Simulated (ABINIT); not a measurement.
# Cr (P6_3/mmc) in ABINIT: settings compared

The runs below take Cr through band structure, with PBE, LDA, PBEsol, RPBE, BLYP.

All numbers are computed with ABINIT 10.8.3 (patched build); they aren't measurements. Logs are shortened: lines on timing, memory, paths and dates and some standing lists are left out, and cuts for length are marked. The log counts tension as positive stress, the text compression.

**1. Starting point**

It takes space group P6_3/mmc (No. 194, hexagonal). Conventional cell: a = 2.714 Å, b = 2.714 Å, c = 4.410 Å, α = 90.00°, β = 90.00°, γ = 120.00°. Around Cr (site symmetry -6m2) lie 12 Cr at 2.71 Å.

This isn't the form of Cr at room conditions, which is bcc.

**2. Band structure, PBE, collinear spin, ferromagnetic start**

File run.abi:

```
ndtset 2

pp_dirpath "./"
pseudos "Cr.GGA_PBE-JTH.xml"

acell 2.714 2.714 4.41 Angstrom
rprim
     1.0000000000     0.0000000000     0.0000000000
    -0.5000000000     0.8660254038     0.0000000000
     0.0000000000     0.0000000000     1.0000000000
ntypat 1
znucl 24
natom 2
typat 1 1
xred
     0.6666666667     0.3333333333     0.7500000000
     0.3333333333     0.6666666667     0.2500000000

ecut 28.0
pawecutdg 50.0
pawxcdev 0

ixc 11

occopt 3
tsmear 0.05 eV

nsppol 2
spinat
     0.0000000000     0.0000000000     3.0000000000
     0.0000000000     0.0000000000     3.0000000000

nstep 100

iomode 3
prtwf 0
prteig 0
prtebands 0
prtden1 1

kptopt1 1
ngkpt1 9 9 5
nshiftk1 1
shiftk1 0.0 0.0 0.0
nband1 20
tolvrs1 1.0e-9

iscf2 -2
getden2 1
nband2 26
nbdbuf2 4
tolwfr2 1.0e-11
kptopt2 -7
ndivsm2 8
prteig2 1
kptbounds2
     0.0000000000     0.0000000000     0.0000000000
     0.5000000000     0.0000000000     0.0000000000
     0.3333333333     0.3333333333     0.0000000000
     0.0000000000     0.0000000000     0.0000000000
     0.0000000000     0.0000000000     0.5000000000
     0.5000000000     0.0000000000     0.5000000000
     0.3333333333     0.3333333333     0.5000000000
     0.0000000000     0.0000000000     0.5000000000
```

Potentials or basis: JTH PAW PBE v2.0.

Launch:

```console
$ abinit run.abi > log 2>&1
```

run.abo:

```text
.Version 10.8.3 of ABINIT
 DATASET    1 : space group P6_3/m m c (#194); Bravais hP (primitive hexag.)
================================================================================
 Values of the parameters that define the memory need for DATASET  1.
     intxc =       0    ionmov =       0      iscf =      17    lmnmax =      18
     lnmax =       6     mgfft =      40  mpssoang =       3    mqgrid =    3001
     natom =       2  nloc_mem =       2    nspden =       2   nspinor =       1
    nsppol =       2      nsym =      24    n1xccc =       1    ntypat =       1
    occopt =       3   xclevel =       2
       mpw =        1362          nfft =       29160          nkpt =          36
 PAW method is used; the additional fine FFT grid is defined by:
   mgfftf=        54    nfftf =     69984
================================================================================
================================================================================

 DATASET    2 : space group P6_3/m m c (#194); Bravais hP (primitive hexag.)
================================================================================
 Values of the parameters that define the memory need for DATASET  2.
     intxc =       0    ionmov =       0      iscf =      -2    lmnmax =      18
     lnmax =       6     mgfft =      40  mpssoang =       3    mqgrid =    3001
     natom =       2  nloc_mem =       2    nspden =       2   nspinor =       1
    nsppol =       2      nsym =      24    n1xccc =       1    ntypat =       1
    occopt =       3   xclevel =       2
       mpw =        1368          nfft =       29160          nkpt =          91
 PAW method is used; the additional fine FFT grid is defined by:
   mgfftf=        54    nfftf =     69984
================================================================================
================================================================================

--------------------------------------------------------------------------------
------------- Echo of variables that govern the present computation ------------
--------------------------------------------------------------------------------
 -outvars: echo values of preprocessed input variables --------
            acell      5.1287167057E+00  5.1287167057E+00  8.3336922153E+00 Bohr
              amu      5.19961000E+01
             ecut      2.80000000E+01 Hartree
           getden1          0
           getden2          1
             iscf1         17
             iscf2         -2
                       outvar_i_n : Printing only first  50 k-points.
              ixc          11
           jdtset        1    2
                       outvar_i_n : Printing only first  50 k-points.
           kptopt1          1
           kptopt2         -7
         kptrlatt        9    0    0      0    9    0      0    0    5
          kptrlen1     4.16684611E+01
          kptrlen2     3.00000000E+01
            natom           2
            nband1         20
            nband2         26
           nbdbuf1          0
           nbdbuf2          4
           ndtset           2
           ndivsm1          0
           ndivsm2          8
            ngfft          27      27      40
          ngfftdg          36      36      54
             nkpt1         36
             nkpt2         91
           nspden           2
           nsppol           2
            nstep         100
             nsym          24
           ntypat           1
           occopt           3
        pawecutdg      5.00000000E+01 Hartree
         pawxcdev           0
        prtebands           0
           prteig1          0
           prteig2          1
            prtwf           0
            rprim      1.0000000000E+00  0.0000000000E+00  0.0000000000E+00
                      -5.0000000000E-01  8.6602540380E-01  0.0000000000E+00
                       0.0000000000E+00  0.0000000000E+00  1.0000000000E+00
           shiftk1     0.00000000E+00  0.00000000E+00  0.00000000E+00
           shiftk2     5.00000000E-01  5.00000000E-01  5.00000000E-01
          spgroup         194
[... 2124 lines left out ...]
- [  6.6667E-01,   3.3333E-01,   7.5000E-01, Cr]
- [  3.3333E-01,   6.6667E-01,   2.5000E-01, Cr]
cartesian_forces: null
force_length_stats: {min: null, max: null, mean: null, }
...

 Integrated electronic and magnetization densities in atomic spheres:
 ------------------------------------------------------------------------------------------------------------
 Radius=ratsph(iatom), smearing ratsm=  0.0000. Diff(up-dn)=approximate z local magnetic moment.
    Atom    Radius    up_density   dn_density  Total(up+dn)  Diff(up-dn)
    1 Cr   2.10818     6.367645     5.637082     12.004728     0.730563
    2 Cr   2.10818     6.367645     5.637082     12.004728     0.730563
 ------------------------------------------------------------------------------------------------------------
  Sum:                12.735290    11.274165     24.009455     1.461126
 Total magnetization (from the atomic spheres):                1.461126
 Total magnetization (exact up - dn):                          1.659947

================================================================================

 ----iterations are completed or convergence reached----

 Mean square residual over all n,k,spin=   63.188E-13; max=  99.993E-13
 reduced coordinates (array xred) for    2 atoms
       0.666666666667      0.333333333333      0.750000000000
       0.333333333333      0.666666666667      0.250000000000

 cartesian coordinates (angstrom) at end:
    1      1.35700000000000     0.78346431530440     3.30750000000000
    2      0.00000000000000     1.56692863060880     1.10250000000000
 length scales=  5.128716705714  5.128716705714  8.333692215253 bohr
              =  2.714000000000  2.714000000000  4.410000000000 angstroms
 Eigenvalues (hartree) for nkpt=  91  k points, SPIN UP:
 kpt#   1, nband= 26, wtk=  1.00000, kpt=  0.0000  0.0000  0.0000 (reduced coord)
  -2.34674   -2.34356   -1.29714   -1.28485   -1.28485   -1.28241   -1.28241   -1.27927
   0.03056    0.16626    0.27400    0.27400    0.27636    0.28756    0.28756    0.30396
   0.30396    0.31597    0.34963    0.34963    0.56216    0.95824    1.05587    1.05729
   1.09676    1.09690
 kpt#   2, nband= 26, wtk=  1.00000, kpt=  0.0333  0.0000  0.0000 (reduced coord)
  -2.34671   -2.34355   -1.29707   -1.28500   -1.28490   -1.28256   -1.28244   -1.27929
   0.03188    0.16722    0.27114    0.27476    0.27895    0.28708    0.28823    0.30288
   0.30343    0.30964    0.34987    0.35765    0.56218    0.95515    1.04230    1.05800
   1.07730    1.09069
 kpt#   3, nband= 26, wtk=  1.00000, kpt=  0.0667  0.0000  0.0000 (reduced coord)
  -2.34662   -2.34351   -1.29688   -1.28542   -1.28504   -1.28301   -1.28250   -1.27936
   0.03582    0.17006    0.26690    0.27701    0.28224    0.28587    0.29025    0.29417
   0.30190    0.30403    0.35056    0.37381    0.56227    0.94346    1.01474    1.04680
   1.05983    1.09401
 kpt#   4, nband= 26, wtk=  1.00000, kpt=  0.1000  0.0000  0.0000 (reduced coord)
  -2.34648   -2.34344   -1.29657   -1.28611   -1.28526   -1.28372   -1.28261   -1.27949
[... 423 lines left out ...]
 kpt#  89, nband= 26, wtk=  1.00000, kpt=  0.0392  0.0392  0.5000 (reduced coord)
  -2.34506   -2.34506   -1.28853   -1.28853   -1.28396   -1.28396   -1.28378   -1.28378
   0.10959    0.10959    0.25464    0.25464    0.27174    0.27174    0.27435    0.27435
   0.33649    0.33649    0.33872    0.33872    0.80418    0.80418    0.97029    0.97029
   1.07994    1.08164
 kpt#  90, nband= 26, wtk=  1.00000, kpt=  0.0196  0.0196  0.5000 (reduced coord)
  -2.34513   -2.34513   -1.28838   -1.28838   -1.28372   -1.28372   -1.28367   -1.28367
   0.10609    0.10609    0.25721    0.25721    0.27186    0.27186    0.27244    0.27244
   0.33678    0.33678    0.33734    0.33734    0.80167    0.80167    0.97887    0.97887
   1.11337    1.11665
 kpt#  91, nband= 26, wtk=  1.00000, kpt=  0.0000  0.0000  0.5000 (reduced coord)
  -2.34516   -2.34516   -1.28834   -1.28834   -1.28364   -1.28364   -1.28364   -1.28364
   0.10491    0.10491    0.25820    0.25820    0.27180    0.27180    0.27180    0.27180
   0.33688    0.33688    0.33688    0.33688    0.80084    0.80084    0.98146    0.98146
   1.12812    1.12812
 Eigenvalues (hartree) for nkpt=  91  k points, SPIN DOWN:
 kpt#   1, nband= 26, wtk=  1.00000, kpt=  0.0000  0.0000  0.0000 (reduced coord)
  -2.31778   -2.31452   -1.27066   -1.25521   -1.25521   -1.25273   -1.25273   -1.25241
   0.04080    0.18162    0.29650    0.29992    0.29992    0.31413    0.31413    0.32476
   0.33310    0.33310    0.37981    0.37981    0.57984    0.96214    1.06269    1.06399
   1.11352    1.11455
 kpt#   2, nband= 26, wtk=  1.00000, kpt=  0.0333  0.0000  0.0000 (reduced coord)
  -2.31775   -2.31451   -1.27059   -1.25536   -1.25526   -1.25289   -1.25276   -1.25244
   0.04213    0.18258    0.29433    0.30070    0.30177    0.31363    0.31482    0.32037
   0.33243    0.33254    0.38008    0.38545    0.57983    0.95950    1.05161    1.06471
   1.09340    1.10433
 kpt#   3, nband= 26, wtk=  1.00000, kpt=  0.0667  0.0000  0.0000 (reduced coord)
  -2.31766   -2.31447   -1.27040   -1.25579   -1.25540   -1.25334   -1.25282   -1.25251
   0.04607    0.18545    0.29048    0.30300    0.30461    0.31010    0.31224    0.31688
   0.33093    0.33103    0.38080    0.39886    0.57988    0.94955    1.02579    1.06258
   1.06657    1.10484
 kpt#   4, nband= 26, wtk=  1.00000, kpt=  0.1000  0.0000  0.0000 (reduced coord)
  -2.31751   -2.31440   -1.27008   -1.25650   -1.25562   -1.25407   -1.25294   -1.25264
[... 424 lines left out ...]
  -2.31606   -2.31606   -1.26176   -1.26176   -1.25442   -1.25442   -1.25412   -1.25412
   0.12040    0.12040    0.27350    0.27350    0.29701    0.29701    0.30065    0.30065
   0.36623    0.36623    0.36810    0.36810    0.81647    0.81647    0.97810    0.97810
   1.09337    1.09350
 kpt#  90, nband= 26, wtk=  1.00000, kpt=  0.0196  0.0196  0.5000 (reduced coord)
  -2.31613   -2.31613   -1.26170   -1.26170   -1.25409   -1.25409   -1.25401   -1.25401
   0.11688    0.11688    0.27532    0.27532    0.29780    0.29780    0.29869    0.29869
   0.36656    0.36656    0.36703    0.36703    0.81394    0.81394    0.98586    0.98586
   1.12678    1.12918
 kpt#  91, nband= 26, wtk=  1.00000, kpt=  0.0000  0.0000  0.5000 (reduced coord)
  -2.31615   -2.31615   -1.26168   -1.26168   -1.25397   -1.25397   -1.25397   -1.25397
   0.11569    0.11569    0.27597    0.27597    0.29803    0.29803    0.29803    0.29803
   0.36667    0.36667    0.36667    0.36667    0.81310    0.81310    0.98818    0.98818
   1.14148    1.14148

== END DATASET(S) ==============================================================
================================================================================

 -outvars: echo values of variables after computation  --------
            acell      5.1287167057E+00  5.1287167057E+00  8.3336922153E+00 Bohr
           etotal1    -1.7478936494E+02
            fcart1     2.6250672221E-29 -1.6671415940E-28 -0.0000000000E+00
                      -2.6250672221E-29  1.6671415940E-28 -0.0000000000E+00
            rprim      1.0000000000E+00  0.0000000000E+00  0.0000000000E+00
                      -5.0000000000E-01  8.6602540380E-01  0.0000000000E+00
                       0.0000000000E+00  0.0000000000E+00  1.0000000000E+00
           strten1     9.2042602678E-04  9.2042602524E-04  7.4333615348E-04
                       0.0000000000E+00  0.0000000000E+00  0.0000000000E+00
           xangst      1.3570000000E+00  7.8346431530E-01  3.3075000000E+00
                       9.6921692124E-19  1.5669286306E+00  1.1025000000E+00
             xred      6.6666666667E-01  3.3333333333E-01  7.5000000000E-01
                       3.3333333333E-01  6.6666666667E-01  2.5000000000E-01
 Calculation completed.
```

It took 3.9 min on 1 thread of Arm Neoverse V2, shared host; peak memory 0.22 GiB.

What came out:

- Free energy: -4756.2609 eV
- Pressure: -25.3 GPa
- Band gap on the k mesh: none (metal or under the smearing width)
- Net moment: 1.66 μB per cell
- Site moments: Cr +0.73 μB
- Valence electrons inside the program's atomic spheres: Cr 12.00 (radii [1.1156] Å)

Levels at the corners of the path, in eV from the Fermi level:
Spin up:
```tsv
point	band 12	band 13	band 14	band 15	band 16	band 17	band 18	band 19
Γ	-0.64	-0.58	-0.27	-0.27	0.17	0.17	0.50	1.42
M	-1.09	-0.79	-0.67	-0.19	1.58	1.69	1.75	3.01
K	-2.10	-1.01	-1.01	0.01	1.35	1.35	1.41	5.38
Γ	-0.64	-0.58	-0.27	-0.27	0.17	0.17	0.50	1.42
A	-1.07	-0.70	-0.70	-0.70	-0.70	1.07	1.07	1.07
L	-1.99	0.28	0.28	0.78	0.78	1.69	1.69	2.60
H	-2.12	-1.22	-1.22	0.13	0.13	1.55	1.55	6.34
A	-1.07	-0.70	-0.70	-0.70	-0.70	1.07	1.07	1.07
```
Spin down:
```tsv
point	band 11	band 12	band 13	band 14	band 15	band 16
Γ	-0.03	0.06	0.06	0.45	0.45	0.74
M	-2.25	-0.74	-0.04	0.02	0.39	2.36
K	-1.79	-1.57	-0.32	-0.32	0.73	1.99
Γ	-0.03	0.06	0.06	0.45	0.45	0.74
A	-0.59	-0.59	0.01	0.01	0.01	0.01
L	-1.40	-1.40	1.06	1.06	1.21	1.21
H	-1.53	-1.53	-0.69	-0.69	0.88	0.88
A	-0.59	-0.59	0.01	0.01	0.01	0.01
```

**3. Band structure, LDA, collinear spin, ferromagnetic start**

Changes to run.abi since step 2:

```diff
@@ -20,5 +20,4 @@
 pawecutdg 50.0
-pawxcdev 0
 
-ixc 11
+ixc 7
```

Potentials or basis: JTH PAW PBE v2.0.

Launch:

```console
$ abinit run.abi > log 2>&1
```

Run time: 3.8 min. Hardware: 1 thread of Arm Neoverse V2, shared host; peak memory 0.19 GiB.

Results (log left out):

```
Free energy                                           : -4760.2935 eV
Pressure                                              : -38.1 GPa
Band gap on the k mesh                                : none (metal or under the smearing width)
Net moment                                            : 0.75 μB per cell
Site moments                                          : Cr +0.32 μB
Valence electrons inside the program's atomic spheres : Cr 12.02 (radii [1.1156] Å)
```

Stress tensor (GPa, compression positive):
```
-40.48   0.00   0.00
  0.00 -40.48   0.00
  0.00   0.00 -33.31
```

Levels at the corners of the path, in eV from the Fermi level:
Spin up:
```tsv
point	band 10	band 11	band 12	band 13	band 14	band 15	band 16	band 17	band 18	band 19
Γ	-3.45	-0.45	-0.45	-0.45	-0.08	-0.08	0.37	0.37	0.65	1.63
M	-2.98	-2.67	-0.94	-0.60	-0.48	-0.04	1.80	1.90	1.97	3.18
K	-2.10	-2.10	-1.91	-0.83	-0.83	0.21	1.52	1.52	1.63	5.58
Γ	-3.45	-0.45	-0.45	-0.45	-0.08	-0.08	0.37	0.37	0.65	1.63
A	-5.09	-0.94	-0.94	-0.51	-0.51	-0.51	-0.51	1.28	1.28	1.28
L	-3.29	-1.83	-1.83	0.48	0.48	0.93	0.93	1.90	1.90	2.78
H	-1.96	-1.93	-1.93	-1.05	-1.05	0.33	0.33	1.71	1.71	6.52
A	-5.09	-0.94	-0.94	-0.51	-0.51	-0.51	-0.51	1.28	1.28	1.28
```
Spin down:
```
point  band 10  band 11  band 12  band 13  band 14  band 15  band 16  band 17  band 18  band 19
    Γ    -3.24    -0.18    -0.17    -0.17     0.21     0.21     0.69     0.69     0.79     1.95
    M    -2.74    -2.42    -0.76    -0.30    -0.20     0.22     2.11     2.23     2.29     3.44
    K    -1.88    -1.88    -1.68    -0.55    -0.55     0.50     1.81     1.81     1.95     5.81
    Γ    -3.24    -0.18    -0.17    -0.17     0.21     0.21     0.69     0.69     0.79     1.95
    A    -4.94    -0.70    -0.70    -0.22    -0.22    -0.22    -0.22     1.60     1.60     1.60
    L    -3.06    -1.57    -1.57     0.79     0.79     1.15     1.15     2.22     2.22     3.02
    H    -1.71    -1.70    -1.70    -0.81    -0.81     0.63     0.63     2.01     2.01     6.74
    A    -4.94    -0.70    -0.70    -0.22    -0.22    -0.22    -0.22     1.60     1.60     1.60
```

Caveat: the pressure on the cell as given is tens of GPa; the PAW data sets were made with another functional, which shifts forces and pressure a little.

(Part 1 of 2 ends here.)
